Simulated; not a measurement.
Space group Fd-3m:1 (No. 227). a = 7.695 Å, b = 7.695 Å, c = 7.695 Å, α = 90.00°, β = 90.00°, γ = 90.00°
| atom | site | symmetry | x | y | z |
| --- | --- | --- | --- | --- | --- |
| Y | 8a | -43m | 0.5000 | 0.0000 | 0.5000 |
| Pt | 16d | .-3m | 0.1250 | 0.6250 | 0.1250 |

Equation of state of this YPt₂ structure (not necessarily the ground state), with shape and atoms relaxed at each volume where symmetry leaves them free. It has no gap at any of these volumes. Theory: DFT PBE, scalar-relativistic, plane waves, PAW.

Cutoff 420 eV; k points 8×8×8 on the computed 6-atom cell (Γ-centred); Gaussian smearing, width 0.10 eV; no spin polarisation.

```
V (Å³/atom) E − E(largest V) (meV/atom) P (GPa)
     16.709                        97.68    28.38
     17.278                        13.44    19.29
     17.848                       -41.20    11.68
     18.417                       -71.04     5.31
     18.987                       -80.12    -0.03
     19.557                       -71.82    -4.49
     20.126                       -48.97    -8.22
     20.886                         0.00   -12.25
```

Problem. Fit a third-order Birch–Murnaghan equation to E(V).

Solution. V0 = 18.98 Å³/atom, B0 = 163 GPa, B0' = 4.9.

Spin-orbit coupling is left out, which matters for the bands of heavy elements.

Cost: 8 runs of about 1.5 core-minutes in all, on Intel Xeon Platinum 8488C (Sapphire Rapids) (shared hosts).